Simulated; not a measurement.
Crystal: CaF2.

```
CELL_PARAMETERS angstrom
3.74957 0.00000 0.00000
0.00000 3.74957 0.00000
0.00000 0.00000 3.02289
ATOMIC_POSITIONS crystal
Ca 0.00000 0.00000 0.50000
F 0.50000 0.00000 0.00000
F 0.00000 0.50000 0.00000
```

The cell comes from a database or a generator and needn't be the stable form of this composition.

Base run:

| Item | Value |
| --- | --- |
| Program | unnamed code |
| Functional | LDA |
| Potentials or basis | all-electron LAPW, scalar-relativistic |
| Cutoff | 231 eV (chosen from the basis error) |
| Basis error allowed | 0.002 eV/atom |
| k mesh | 7 × 7 × 9 |
| Occupations | fermi-dirac, width 0.05 eV |
| Spin | no spin polarisation |

Its results: band gap on the k mesh 4.96 eV, indirect (least direct gap 5.51 eV); pressure -8.1 GPa.

Question: The run is repeated on the same cell with these changes: functional from LDA to r2SCAN. What comes out?

Answer: Band gap on the k mesh 5.87 eV, indirect (least direct gap 6.40 eV); pressure -3.4 GPa.

r2SCAN gives the wider gap, since meta-GGAs in the generalised Kohn-Sham scheme recover part of the derivative discontinuity.

A k mesh can miss the band edges.

Wall-clock times with 3 atoms in the input: LDA band structure, 6.3 s; r2SCAN band structure, 8.3 s. They ran on 2 threads of Arm Neoverse V2. Each time covers all that its run computed. The hosts were shared with other jobs. The program was a development build.
